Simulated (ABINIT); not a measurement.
An input for ABINIT 10.8.3 (patched build) (ScGa3):

run.abi

```
# Datasets
ndtset 2

# Pseudopotentials
pp_dirpath "./"
pseudos "Ga.LDA_PW-JTH.xml, Sc.LDA_PW-JTH.xml"

# Structure
acell 7.6338423019 7.6338423019 7.6338423019
rprim
     1.0000000000     0.0000000000     0.0000000000
     0.0000000000     1.0000000000     0.0000000000
     0.0000000000     0.0000000000     1.0000000000
ntypat 2
znucl 31 21
natom 4
typat 1 1 1 2
chkprim 0
chksymtnons 0
tolsym 1.0e-6
xred
            1/2            1/2            0.0
            1/2            0.0            1/2
            0.0            1/2            1/2
            0.0            0.0            0.0

# Plane-wave basis
ecut 13.0
pawecutdg 26.0

# Exchange and correlation
ixc 2

# SCF cycle
nstep 75

# Output
iomode 3
prteig 0
prtebands 0
prtwf 0

# Dataset 1: electrons
kptopt1 1
ngkpt1 5 5 5
nshiftk1 1
shiftk1 0.0 0.0 0.0
nband1 30
occopt1 3
tsmear1 0.00734986
tolvrs1 1.0e-10
prtden1 1

# Dataset 2: positron in the electrons' density
positron2 1
ixcpositron2 3
kptopt2 0
nkpt2 1
kpt2 0.0 0.0 0.0
nband2 1
occopt2 2
occ2 1.0
posocc2 1.0
toldfe2 1.0e-7
nline2 10
nnsclo2 2
optforces2 0
optstress2 0
prtden2 0
```

Potentials or basis: JTH PAW LDA v2.0.

Command:

```sh
$ abinit run.abi > log 2>&1
```

Problem. Does this run start?

Solution. The run stopped without a result. It printed:

run.abo:

```text
.Version 10.8.3 of ABINIT
 DATASET    1 : space group Pm -3 m (#221); Bravais cP (primitive cubic)
================================================================================
 Values of the parameters that define the memory need for DATASET  1.
     intxc =       0    ionmov =       0      iscf =      17    lmnmax =      18
     lnmax =       6     mgfft =      27  mpssoang =       3    mqgrid =    3001
     natom =       4  nloc_mem =       2    nspden =       1   nspinor =       1
    nsppol =       1      nsym =      48    n1xccc =       1    ntypat =       2
    occopt =       3   xclevel =       1
       mpw =        1006          nfft =       19683          nkpt =          10
[... 373 lines left out ...]

--- !BeginCycle
iteration_state: {dtset: 2, }
solver: {iscf: 17, nstep: 75, nline: 10, wfoptalg: 10, }
tolerances: {toldfe: 1.00E-07, }
...

     iter   Etot(hartree)      deltaE(h)  residm     nres2

--- !ERROR
message: |
    Cannot find file: runi_DS2_DEN
...
```

The ABINIT run behind this (4 atoms in its input) lasted 7.5 s of wall time on one thread of AMD EPYC 9R45 (Zen 5). The host was shared, so the time is rough.
